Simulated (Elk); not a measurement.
MoSe2:

```xyz
6
Lattice="3.2880 0.0000 0.0000 -1.6440 2.8475 0.0000 0.0000 0.0000 12.9000" Properties=species:S:1:pos:R:3 pbc="T T T"
Mo    1.6440    0.9492    9.6750
Mo    0.0000    1.8983    3.2250
Se    1.6440    0.9492    4.8375
Se    0.0000    1.8983   11.2875
Se    1.6440    0.9492    1.6125
Se    0.0000    1.8983    8.0625
```

Base run:

- Program: Elk 11.2.3 (patched build)
- Functional: TB-mBJ
- Potentials or basis: APW+lo
- rgkmax: 8
- k mesh: 7 × 7 × 2
- Occupations: fermi-dirac, width 0.05 eV
- Spin: no spin polarisation

Its results: band gap on the k mesh 1.15 eV, indirect (least direct gap 1.77 eV).

The run is repeated on the same cell with these changes: functional from TB-mBJ to PBE. What comes out?

Band gap on the k mesh 1.03 eV, indirect (least direct gap 1.77 eV).

Caveats: the mesh misses the band edges, which the band path finds closer together; some core charge leaks from the spheres; this is a model potential without an energy functional, so only levels have meaning (some runs).

Wall-clock times with 6 atoms in the input: PBE band structure, 45 s; TB-mBJ band structure, 7.4 min. They ran on 8 threads of Arm Neoverse V2. Launch command: `OMP_NUM_THREADS=8 elk`. This isn't a like-for-like benchmark. The hosts were shared, so the times are rough.
